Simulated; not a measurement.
Single points with PBE, PAW, spin-restricted, at the geometries given.

**Question.** Rank them by formation energy per atom at these unrelaxed geometries, against the elements' usual phases, most negative first.
A.
KAuS (420 eV, 5×5×4 mesh on the cell that ran, as a rule the primitive one, fermi-dirac 0.1 eV)
Space group Cmcm (No. 63). a = 6.397 Å, b = 7.966 Å, c = 6.617 Å, α = 90.00°, β = 90.00°, γ = 90.00°
| atom | site | symmetry | x | y | z |
| --- | --- | --- | --- | --- | --- |
| K | 4c | m2m | 0.5000 | 0.8730 | 0.2500 |
| Au | 4a | 2/m.. | 0.0000 | 0.0000 | 0.0000 |
| S | 4c | m2m | 0.5000 | 0.2920 | 0.2500 |
B.
Cs2NaScF6 (420 eV, 5×5×5 mesh on the cell that ran, as a rule the primitive one, gaussian 0.1818 eV)
```cif
data_structure
_symmetry_space_group_name_H-M 'Fm-3m'
_symmetry_Int_Tables_number 225
_cell_length_a 8.7628
_cell_length_b 8.7628
_cell_length_c 8.7628
_cell_angle_alpha 90.000
_cell_angle_beta 90.000
_cell_angle_gamma 90.000
_cell_volume 672.86
loop_
_atom_site_label
_atom_site_type_symbol
_atom_site_symmetry_multiplicity
_atom_site_Wyckoff_symbol
_atom_site_fract_x
_atom_site_fract_y
_atom_site_fract_z
_atom_site_occupancy
Cs1 Cs 8 c 0.25000 0.75000 0.75000 1
Sc1 Sc 4 a 0.00000 0.00000 0.00000 1
F1 F 24 e 0.23420 0.00000 0.00000 1
Na1 Na 4 b 0.50000 0.00000 0.00000 1
```
C.
ZrZn2 (420 eV, 8×8×8 mesh on the cell that ran, as a rule the primitive one, fermi-dirac 0.1 eV)
Space group Fd-3m:1 (No. 227). a = 7.364 Å, b = 7.364 Å, c = 7.364 Å, α = 90.00°, β = 90.00°, γ = 90.00°
| atom | site | symmetry | x | y | z |
| --- | --- | --- | --- | --- | --- |
| Zr | 8b | -43m | 0.0000 | 0.0000 | 0.5000 |
| Zn | 16c | .-3m | 0.1250 | 0.1250 | 0.1250 |

**Answer.** B (-3.29 eV), A (-0.77 eV), C (-0.29 eV).

Origins: ZrZn2, a database entry at a rescaled volume; Cs2NaScF6, a known structure type with other elements, at an estimated volume; KAuS, a database entry at a rescaled volume. Caveats for one or more cells: many states at the Fermi level without spin polarisation, so a magnetic state may lie lower; wide smearing; no spin-orbit coupling, which can shift this gap by tenths of an eV.

Run times: 3 timed runs behind this (inputs of 6 to 10 atoms) needed 37 to 77 s of wall time each, on one thread of Intel Xeon 6975P-C (Granite Rapids), where recorded. Some hosts were shared, so the times are rough. The program was a development build.
